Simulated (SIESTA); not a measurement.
The system is ScGe.

```
Ge Sc
1.0
     2.00485   -5.05084    0.00000
     2.00485    5.05084    0.00000
     0.00000    0.00000    3.77495
Ge Sc
2 2
Direct
  0.41049 0.58951 0.75000
  0.58951 0.41049 0.25000
  0.13699 0.86301 0.75000
  0.86301 0.13699 0.25000
```

The cell comes from a database or a generator and needn't be the stable form of this composition.

- Program: SIESTA 5.4.2
- Task: single point
- Functional: PBE
- Potentials or basis: PseudoDojo 0.4 standard (PBE files)
- Basis: DZP (energy shift 0.003 Ry; two zetas on semicore shells)
- Grid cutoff: 800 Ry
- Energy shift: 0.003 Ry
- k mesh: 7 × 7 × 7
- Occupations: fermi-dirac, width 0.05 eV
- Spin: no spin polarisation

On this cell: pressure 1.5 GPa; largest force 0.252 eV/Å; band gap on the k mesh none (metal or under the smearing width).

The same run follows on a disturbed copy (atoms moved at random, drawn with an rms of 0.05 Å):

```
Ge Sc
1.0
     2.00485   -5.05084    0.00000
     2.00485    5.05084    0.00000
     0.00000    0.00000    3.77495
Ge Sc
2 2
Direct
  0.40557 0.58876 0.75413
  0.59595 0.40691 0.23980
  0.13769 0.86005 0.74050
  0.86810 0.13351 0.25519
```

Problem. What changes?

Solution. The energy (extrapolated to zero smearing) moves by +1.7 meV/atom; pressure 1.6 GPa; largest force 0.274 eV/Å; band gap on the k mesh none (metal or under the smearing width).

Forces in eV/Å, atoms in the order of the input:
```
Ge   0.086 -0.222 -0.135
Ge  -0.056  0.048  0.175
Sc   0.060  0.076  0.097
Sc  -0.090  0.097 -0.137
```

Stress tensor (GPa, compression positive):
```
 1.53 -0.10  0.01
-0.10  1.66 -0.66
 0.01 -0.66  1.66
```

Caveats: the basis of atomic orbitals isn't converged, which shifts pressures, moduli and gaps.

Of two timed runs behind this (PBE single point; inputs of 4 atoms), the shorter took 9.7 min of wall time and the longer 13 min, on one thread of Intel Xeon Platinum 8259CL (Skylake/Cascade Lake). Launch command: `siesta < ScGe.fdf > ScGe.out 2>&1`. The hosts were shared with other jobs, which can slow a run.
